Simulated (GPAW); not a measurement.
The system is Ag.

```
Ag
1.0
     0.00000    2.04275    2.04275
     2.04275    0.00000    2.04275
     2.04275    2.04275    0.00000
Ag
1
Direct
  0.00000 0.00000 0.00000
```

- Program: GPAW 26.7.0
- Task: relaxation of cell and atoms
- Functional: PBEsol
- Potentials or basis: PAW data sets generated in the run's folder for this functional
- Cutoff: 600 eV
- Basis: pw
- k mesh: 11 × 11 × 11
- Occupations: fermi-dirac, width 0.05 eV
- Spin: no spin polarisation

At the start: pressure -2.9 GPa; volume 17.05 Å³/atom.

Task: How do energy, volume and symmetry change on relaxing?

Result: Over 3 steps the energy falls by 4.1 meV/atom and the volume is 16.60 Å³/atom (-2.6 %); space group Fm-3m (No. 225, to 0.05 Å).

Step by step:
| step | energy change (eV) | largest force (eV/Å) | pressure (GPa) | volume (Å³) |
| --- | --- | --- | --- | --- |
| 1 | 0.0000 | 0.0000 | -2.87 | 17.05 |
| 2 | -0.0031 | 0.0000 | -1.46 | 16.83 |
| 3 | -0.0041 | 0.0000 | 0.08 | 16.60 |

Final structure:
```xyz
1
Lattice="0.0000 2.0249 2.0249 2.0249 0.0000 2.0249 2.0249 2.0249 0.0000" Properties=species:S:1:pos:R:3 pbc="T T T"
Ag    0.0000    0.0000    0.0000
```

Caveat: the real-space grid changes only in steps as the cell moves.

Timing: the PBEsol cell relaxation behind this took 32 s (wall time) on one thread of Intel Xeon Platinum 8488C (Sapphire Rapids). The host was shared with other jobs, which can slow a run.
